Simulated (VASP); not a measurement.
Runs of VASP 6.6.1 on SnSb. The cell holds a wire with vacuum, 2 atoms: a = 10.300 Å, b = 9.300 Å, c = 5.014 Å, α = 90.00°, β = 90.00°, γ = 90.00°. 

| cell | k mesh | gap on the mesh (eV) | moment (μB) | largest force (eV/Å) |
| --- | --- | --- | --- | --- |
| Pmm2, 240.15 Å³/atom | 1 × 1 × 13 | none | (a) | 0.41 |
| Pmm2, 210.8 Å³/atom | 1 × 1 × 13 | none | 0.23 | 0.02 |
| Pmmm, 229.13 Å³/atom | 1 × 1 × 12 | none | 0.17 | - |
| Pmmm, 233.16 Å³/atom | 1 × 1 × 12 | none | 0.17 | - |

Alike in all rows: task single point; level PBE; potentials or basis VASP PAW PBE potentials, release 64 (Sn_d, Sb); spin collinear, typed start; cutoff (eV) 520; smearing gaussian 0.05 eV.

**Question.** Estimate the missing entries.

**Answer.** (a) 0.00.

A k mesh can miss the band edges, and the runs leave out spin-orbit coupling on Sb, Sn.

A gap of «none» marks a metal or a gap under the smearing width.

Time and hardware: 4 timed runs behind this (PBE single point; inputs of 2 atoms) needed 3.1 to 4.2 min of wall time each, on one MPI rank of Intel Xeon Platinum 8488C (Sapphire Rapids). Launch command: `mpirun -np 1 vasp_std > vasp.out`. The hosts were shared, so the times are rough.
